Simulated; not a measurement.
# Rb$_{2}$Te under pressure

All numbers below come from DFT PBE, scalar-relativistic, plane waves, PAW. Settings: 420 eV cutoff, 6×6×6 k-mesh, Gaussian smearing of 0.02 eV, no spin polarisation.

Reference structure (relaxed):

```xyz
3
Lattice="0.0000 4.3008 4.3008 4.3008 0.0000 4.3008 4.3008 4.3008 0.0000" Properties=species:S:1:pos:R:3 pbc="T T T"
Rb    2.1504    2.1504    2.1504
Rb    6.4512    6.4512    6.4512
Te    0.0000    0.0000    0.0000
```

Cell and atoms are relaxed at each pressure within the symmetry of the start, at zero temperature, so transitions that lower the symmetry aren't seen. The k-mesh given is that at zero pressure and may differ at others. a, b and c are the lengths of the cell vectors above. Gaps are Kohn–Sham gaps over the whole zone.

Spin-orbit coupling is left out, which matters for the bands and energies of heavy elements.

| P (GPa) | V (Å³/atom) | V/V0 | a (Å) | b (Å) | c (Å) |
| --- | --- | --- | --- | --- | --- |
| 0 | 53.04 | 1.000 | 6.082 | 6.082 | 6.082 |
| 2 | 46.58 | 0.878 | 5.825 | 5.825 | 5.825 |
| 5 | 41.28 | 0.778 | 5.595 | 5.595 | 5.595 |
| 10 | 36.38 | 0.686 | 5.364 | 5.364 | 5.364 |
| 20 | 31.03 | 0.585 | 5.087 | 5.087 | 5.087 |
| 40 | 25.70 | 0.485 | 4.778 | 4.778 | 4.778 |

Question: What bulk modulus and pressure derivative fit these points?

Answer: A third-order Birch–Murnaghan fit gives B0 = 12 GPa and B0' = 4.2.

Question: What does pressure do to the gap?

Answer: The gaps are 1.89 eV at 0 GPa, 2.11 eV at 2 GPa, 2.30 eV at 5 GPa, 2.48 eV at 10 GPa, 2.43 eV at 20 GPa, 1.92 eV at 40 GPa.

Cost: 11 of the runs behind this (inputs of 3 atoms) took 4.1 to 19 s of wall time each (median 7.5 s), on 1 to 4 threads of Arm Neoverse V1 (where recorded). For example: PBE cell relaxation, 4.1 s on 4 threads. Launch command of the longest: `dft run input.yaml --threads 1 --pin off --max-ram 1331MiB --backend cpu --events-out ev --progress --plain --runs-dir out`. Some hosts were shared, and the program was a development build.
